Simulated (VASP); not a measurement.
HgPt:

```
CELL_PARAMETERS angstrom
2.97100 0.00000 0.00000
0.00000 2.97100 0.00000
0.00000 0.00000 3.82500
ATOMIC_POSITIONS crystal
Hg 0.00000 0.00000 0.00000
Pt 0.50000 0.50000 0.50000
```

```yaml
Program: VASP 6.6.1
Task: single point
Functional: PBE
Potentials_or_basis: VASP PAW PBE potentials, release 64 (Hg, Pt)
Cutoff: 520 eV
k_mesh: 9 × 9 × 7
Occupations: fermi-dirac, width 0.05 eV
Spin: no spin polarisation
```

On this cell: pressure 13.3 GPa; largest force under 0.003 eV/Å; band gap on the k mesh none (metal or under the smearing width).

The same run follows on a disturbed copy (atoms moved at random, drawn with an rms of 0.05 Å):

```
Hg Pt
1.0
     2.97100    0.00000    0.00000
     0.00000    2.97100    0.00000
     0.00000    0.00000    3.82500
Hg Pt
1 1
Direct
  0.01310 0.99052 0.00045
  0.50482 0.49035 0.52249
```

What changes?

The energy (extrapolated to zero smearing) moves by +19.2 meV/atom; pressure 14.1 GPa; largest force 0.886 eV/Å; band gap on the k mesh none (metal or under the smearing width).

Forces on the atoms (eV/Å):
```
Hg  -0.127 -0.003  0.877
Pt   0.127  0.003 -0.877
```

Stress tensor (GPa, compression positive):
```
13.98  0.00 -0.31
 0.00 14.02 -0.01
-0.31 -0.01 14.29
```

Timing: of two timed runs behind this (PBE single point; inputs of 2 atoms), the shorter took 17 s of wall time and the longer 96 s, on one MPI rank of Intel Xeon Platinum 8488C (Sapphire Rapids). Launch command: `mpirun -np 1 vasp_std > vasp.out`. The hosts were shared with other jobs, which can slow a run.
